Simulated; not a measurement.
**TiSi: further runs on the relaxed cell**

One table from this session's results is given with a row withheld; the runs are named, their logs left out.

Program: an electronic-structure code. Level of theory: DFT PBEsol, scalar-relativistic, plane waves, PAW. These are calculated values, not measurements.

2 further runs of the same task are left out: 2 set aside as unsound or not needed.

### The structure to begin with

It takes space group Cmmm (No. 65, orthorhombic). Conventional cell: a = 3.601 Å, b = 4.143 Å, c = 3.789 Å, α = 90.00°, β = 90.00°, γ = 90.00°. Around Ti (site symmetry mmm) lie 8 Si at 2.61 to 2.81 Å and 4 Ti at 2.74 Å. Around Si (site symmetry mmm) lie 8 Ti at 2.61 to 2.81 Å and 4 Si at 2.74 Å.

As a file:

```cif
data_structure
_symmetry_space_group_name_H-M 'P 1'
_symmetry_Int_Tables_number 1
_cell_length_a 3.6008
_cell_length_b 7.5786
_cell_length_c 4.1429
_cell_angle_alpha 90.000
_cell_angle_beta 90.000
_cell_angle_gamma 90.000
_cell_volume 113.05
loop_
_atom_site_label
_atom_site_type_symbol
_atom_site_fract_x
_atom_site_fract_y
_atom_site_fract_z
_atom_site_occupancy
Ti1 Ti 0.00000 0.50000 0.05076 1
Ti2 Ti 0.50000 0.50000 0.55074 1
Ti3 Ti 0.50000 0.00000 0.55075 1
Ti4 Ti 0.00000 0.00000 0.05075 1
Si1 Si 0.00000 0.75000 0.55075 1
Si2 Si 0.00000 0.25000 0.55075 1
Si3 Si 0.50000 0.25000 0.05075 1
Si4 Si 0.50000 0.75000 0.05075 1
```

This cell was relaxed beforehand with the same method: volume 14.13 Å³/atom, gap on the mesh none (metal).

The first run:

input.yaml

```yaml
crystal:
  lattice:
    - [3.5644175822, 0.0, 0.0]
    - [0.0, 7.5020085928, 0.0]
    - [0.0, 0.0, 4.1010478999]
  atoms:
    - { symbol: Ti, position: [0.0, 0.5, 0.0507574441] }
    - { symbol: Ti, position: [0.5, 0.5, 0.5507434942] }
    - { symbol: Ti, position: [0.5, 0.0, 0.5507465083] }
    - { symbol: Ti, position: [0.0, 0.0, 0.0507528502] }
    - { symbol: Si, position: [0.0, 0.7499993729, 0.550748387] }
    - { symbol: Si, position: [0.0, 0.2500006271, 0.550748387] }
    - { symbol: Si, position: [0.5, 0.2499997041, 0.0507514646] }
    - { symbol: Si, position: [0.5, 0.7500002959, 0.0507514646] }
basis:
  ecutwfc: 420
kpoints:
  mp_grid: { grid: [10, 6, 10] }
hamiltonian:
  xc: pbesol
scf:
  occupations: { method: gaussian, width: 0.1 }
output:
  forces: true
  stress: true
  eigenvalues: true
relax:
  adjacent_minimum: "off"
  f_tol: 0.01
  max_steps: 30
  cell: { stress_tol: 0.1, fix: [volume] }
```

Run with:

```
$ dft run input.yaml --threads 2 --pin off --max-ram 5120MiB --backend cpu --events-out ev --progress --plain --runs-dir out
```

Among the steps run: Point at V/V0 = 0.97; The cell scaled to 1.03 of its volume; The cell scaled to 0.94 of its volume; Point at V/V0 = 1.06; Volume × 0.91; The cell scaled to 1.10 of its volume; Volume × 0.88.

One of the session's tables, all rows but one given; the rest of the session is left out.

It belongs to the step «Equation of state». 

| volume (Å³/atom) | energy above the lowest point (meV/atom) | pressure (GPa) |
| --- | --- | --- |
| 12.436 | 109.7 | 23.32 |
| 12.860 | ? | ? |
| 13.284 | 24.3 | 9.83 |
| 13.708 | 5.6 | 4.48 |
| 14.132 | 0.0 | 0.00 |
| 14.556 | 5.2 | -3.83 |
| 14.980 | 19.8 | -7.13 |
| 15.545 | 51.6 | -10.73 |

Q: Estimate the row for volume (Å³/atom) = 12.860 from the others.

Worked estimate for «energy above the lowest point (meV/atom)». A straight line through the neighbours (12.436, 109.7) and (13.284, 24.3) gives 109.7 + (24.3 − 109.7) × (12.860 − 12.436) / (13.284 − 12.436) = 67.0; a parabola fitted to 3 rows on both sides gives 59.0.

The run gave: energy above the lowest point (meV/atom): 58.1; pressure (GPa): 15.95. In «energy above the lowest point (meV/atom)» the line misses by +8.9 and the parabola by +0.9.

To keep in mind: Warnings in the runs' records: structure snapped to symmetry.

Cost: 7 of the runs behind this (PBEsol fixed-volume relaxation; inputs of 8 atoms) needed 42 to 63 s of wall time each (median 52 s), on 2 threads of Intel Xeon 6975P-C (Granite Rapids). The hosts were shared with other jobs. The program was a development build.
